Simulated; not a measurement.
**HBr: work and stress of cleavage**

Computed with DFT PBEsol, scalar-relativistic, plane waves, PAW. Cutoff 420 eV, Γ-centred 6×6×3 k-points, Gaussian smearing of 0.05 eV. No spin polarisation. Energies are free energies at this smearing, counted from the undisturbed cell; pressure is positive in compression.

The starting cell (relaxed at this level; it needn't be the usual structure):

```
H Br
1.0
    -3.29802    2.65444    0.00000
    -3.29802   -2.65444    0.00000
     0.00000    0.00000   10.39214
H Br
4 4
Cartesian
  -3.2980 -2.4440 9.8567
  -3.2980 -2.4440 4.6606
  -3.2980 2.4440 7.2587
  -3.2980 2.4440 2.0626
  -3.2980 -1.3964 5.7315
  -3.2980 -1.3964 0.5354
  -3.2980 1.3964 8.3295
  -3.2980 1.3964 3.1335
```

The cell holds molecules and no dispersion correction was added, so their binding is poorly described.

The cut lies on the cell's a–b face, a (0 0 -1) plane (indices in the standard cell, whose axes needn't be the Cartesian ones shown) of area 17.51 Å², between layers 1.07 Å apart. Vector c is lengthened by d along the normal with the atoms' Cartesian places fixed: one unrelaxed cut a cell. The traction is positive where the two halves pull on each other.

```
d (Å) energy (J/m²) traction (GPa)
-0.30           0.46           -32.9
-0.15           0.10           -14.7
 0.00           0.00             0.0
 0.25           0.21            15.0
 0.50           0.67            20.9
 0.75           1.21            21.6
 1.00           1.73            19.7
 1.50           2.58            13.9
 2.00           3.12             7.8
 3.00           3.52             1.6
 4.50           3.61             0.3
 6.00           3.64             0.1
```

Question: What are the work of separation and the cleavage stress, and do they fit the universal binding curve?

Answer: The energy levels off near W ≈ 3.64 J/m² (the traction is down to 0.1 GPa), the energy of the two unrelaxed faces, 1.82 J/m² each on average. The largest sampled traction is 21.6 GPa at d = 0.75 Å, and a parabola through it and its two neighbours peaks at σ_max ≈ 21.6 GPa, d ≈ 0.69 Å. The curve E = W[1 − (1 + d/ℓ)exp(−d/ℓ)] peaks in traction at d = ℓ with σ_max = W/(eℓ); with 1 J/m² per Å = 10 GPa this W and σ_max give ℓ = 0.62 Å. A parabola through that curve at the same three d peaks at 0.63 Å, against 0.69 Å here, a fair fit. The cut parts unlike faces (H and Br); in an ionic crystal that makes them polar, and the energy then depends on the thickness of the slab. The opened faces are metallic here, and spin polarisation, left out, could lower W. Real crystals break at far lower stress, because cracks concentrate it, and on the plane of lowest W, which needn't be this one.

The cut is rigid; relaxing the faces lowers these energies and usually the stresses.

The gap closes along the scan, which can put kinks into the curve.

Cost: 12 runs of about 1 core-minutes in all, on AMD EPYC 9R45 (Zen 5) (shared hosts).